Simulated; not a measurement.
# Straining BaZn

All numbers below come from an electronic-structure code, DFT PBEsol, scalar-relativistic, plane waves, PAW. (420 eV cutoff, 10×10×10 k-mesh, Gaussian smearing of 0.10 eV, no spin polarisation)

Starting point, cell and atoms relaxed:

```yaml
crystal:
  lattice:
    - [3.99071, 0.00000, 0.00000]
    - [0.00000, 3.99071, 0.00000]
    - [0.00000, 0.00000, 3.99071]
  atoms:
    - { symbol: Ba, position: [0.00000, 0.00000, 0.00000] }
    - { symbol: Zn, position: [0.50000, 0.50000, 0.50000] }
```

Deformation: biaxial strain in the a-b plane, with the length and tilt of c and the atoms relaxed, all within the symmetry that the strain leaves. Energies are extrapolated to zero smearing. Stress is positive in compression, on the Cartesian axes of the cell above.

| strain (%) | ΔE (meV/atom) | a (Å) | b (Å) | c (Å) | σxx (GPa) | σyy (GPa) | σzz (GPa) |
| --- | --- | --- | --- | --- | --- | --- | --- |
| -3.0 | 9.3 | 3.871 | 3.871 | 4.073 | 1.58 | 1.58 | 0.00 |
| -2.0 | 4.1 | 3.911 | 3.911 | 4.039 | 1.06 | 1.06 | 0.05 |
| -1.0 | 1.0 | 3.951 | 3.951 | 4.015 | 0.51 | 0.51 | 0.01 |
| +0.0 | 0.0 | 3.991 | 3.991 | 3.991 | -0.01 | -0.01 | -0.01 |
| +1.0 | 1.1 | 4.031 | 4.031 | 3.967 | -0.50 | -0.50 | 0.00 |
| +2.0 | 4.1 | 4.071 | 4.071 | 3.943 | -0.98 | -0.98 | 0.03 |
| +3.0 | 9.1 | 4.110 | 4.110 | 3.922 | -1.43 | -1.43 | 0.04 |

Wall-clock times with 2 atoms in the input, where recorded: PBEsol single point, 3.4 s; PBEsol cell relaxation (6 runs), 8.7 to 16 s each. They ran on one thread (processor not recorded). Each time covers all that its run computed. The program was a development build.
